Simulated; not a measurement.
## SrMn2P2: equation of state with SVWN5

Crystal: SrMn2P2.

```
Sr Mn P
1.0
     3.85173    0.00000    0.00000
    -1.92586    3.33569    0.00000
     0.00000    0.00000    7.12575
Sr Mn P
1 2 2
Direct
  0.00000 0.00000 0.00000
  0.33333 0.66667 0.61223
  0.66667 0.33333 0.38777
  0.33333 0.66667 0.29406
  0.66667 0.33333 0.70594
```

The cell is a database's computed one.

| Item | Value |
| --- | --- |
| Program | unnamed code |
| Task | equation of state |
| Functional | SVWN5 |
| Potentials or basis | built-in PAW |
| Cutoff | 420 eV |
| Density cutoff | 1680 eV |
| k mesh | 8 × 8 × 4 |
| Occupations | fermi-dirac, width 0.05 eV |
| Spin | collinear spin, ferromagnetic start |
| Starting moments | [0.0, 4.0, 4.0, 0.0, 0.0] μB |

```
Equilibrium volume                        : 16.70 Å³/atom (rough: see the caveat)
Bulk modulus at fixed shape and positions : 126 GPa (rough)
```

Energy against volume, from the lowest point:
```
volume (Å³/atom)  energy (meV/atom)
          17.212               0.00
          17.578              10.44
          17.944              25.19
          18.311              43.73
          18.677              65.52
          19.043              90.00
          19.409             116.77
```

All runs of the series together: 94 s on 2 threads of Arm Neoverse V1, on a shared host.

Caveat: the minimum lies near or beyond the end of the volumes run; the cell was scaled at fixed shape and fractional positions, which overstates the stiffness of a crystal with free parameters, most of all of layers and chains.
